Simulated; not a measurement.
**LDA, PBE, PBEsol and r²SCAN on LiPd**

```xyz
2
Lattice="2.7670 0.0000 0.0000 -1.3835 2.3963 0.0000 0.0000 0.0000 4.1490" Properties=species:S:1:pos:R:3 pbc="T T T"
Li    1.3835    0.7988    0.0000
Pd    0.0000    0.0000    2.0745
```

Atoms are numbered in the order listed.

Conventional cell: a = 2.767 Å, b = 2.767 Å, c = 4.149 Å, α = 90.00°, β = 90.00°, γ = 120.00°. Li (atom 1) is surrounded by 6 Pd at 2.62 Å and 6 Li at 2.77 Å. Around Pd (atom 2) lie 6 Li at 2.62 Å and 6 Pd at 2.77 Å.

The cell is COD entry 1540314, as deposited and not checked against the literature; nothing was relaxed.

Spin polarisation is left out, and whether a magnetic state lies lower isn't shown here.

One fixed cell is solved with several functionals by all-electron LAPW, scalar-relativistically. A positive pressure means that the functional wants a larger cell.

The runs use a Γ-centred 14×14×8 k mesh, Fermi–Dirac smearing of 0.05 eV, basis error target 1 meV/atom, no spin polarisation.

```
setting  P (GPa)  lowest level at Γ above −25 eV, from the valence-band top or, without a gap, the Fermi level (eV)
    PBE        ?                                                                                              -5.90
    LDA        ?                                                                                              -5.97
 PBEsol    -1.92                                                                                              -5.96
 r²SCAN    -0.09                                                                                              -6.11
```

**Question.** What belongs in the row "LDA", column "P (GPa)"?

**Answer.** -5.59.

**Question.** What belongs in the row "PBE", column "P (GPa)"?

**Answer.** 2.32.

Run times: 4 timed runs behind this (inputs of 2 atoms) took 51 s to 1.9 min of wall time each, on one thread (processor not recorded). The program was a development build.
